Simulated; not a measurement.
HgI, DFT, PBE, PAW with the program's default frozen-core files, fully relativistic files with spin-orbit coupling, run on 1 thread of Intel(R) Xeon(R) Processor @ 2.70GHz on a shared host.

The geometry is COD entry 1011078, unchecked; take it as a test cell. It is an old determination, and later ones may differ.

Command: `dft run input.yaml --threads 1 --pin off --max-ram 4096MiB --backend cpu --events-out ev --progress --plain --runs-dir out`

```yaml
crystal:
  lattice:
    - [-2.46, 2.46, 5.805]
    - [2.46, -2.46, 5.805]
    - [2.46, 2.46, -5.805]
  atoms:
    - { symbol: Hg, position: [0.116, 0.116, 0.0] }
    - { symbol: Hg, position: [0.884, 0.884, 0.0] }
    - { symbol: I, position: [0.347, 0.347, 0.0] }
    - { symbol: I, position: [0.653, 0.653, 0.0] }
kpoints:
  mp_grid: { grid: [8, 8, 8] }
  band_path:
    path:
      - [0.0, 0.0, 0.0]
      - [0.0, 0.0, 0.5]
      - [0.25, 0.25, 0.25]
      - [0.0, 0.5, 0.0]
      - [0.0, 0.0, 0.0]
      - [0.5, 0.5, -0.5]
      - [0.2948958062, 0.7051041938, -0.2948958062]
      - [-0.2948958062, 0.2948958062, 0.2948958062]
      - [0.0, 0.0, 0.0]
    npoints: 5
scf:
  occupations: { method: fermi_dirac, width: 0.02 }
hamiltonian:
  xc: pbe
  pseudopotentials: { kind: paw_fr }
output:
  forces: true
  stress: true
  eigenvalues: true
  efg: { contact_densities: true }
magnetization:
  noncollinear: true
  spin_orbit: true
```

How large is the problem that the program sets up?

59 irreducible k-points, 2759 plane waves at Γ, 90 bands.

Estimate the wall time and the peak memory.

3.8 min of wall time for 9 SCF iterations, with a peak of 1.4 GiB. Times on shared machines scatter by tens of per cent.

And the same cell and mesh by LAPW (all electrons), asked for forces, stress, eigenvalues, noncollinear, spin_orbit and the same band path, on the same hardware?

31 min, peak memory 2.8 GiB.
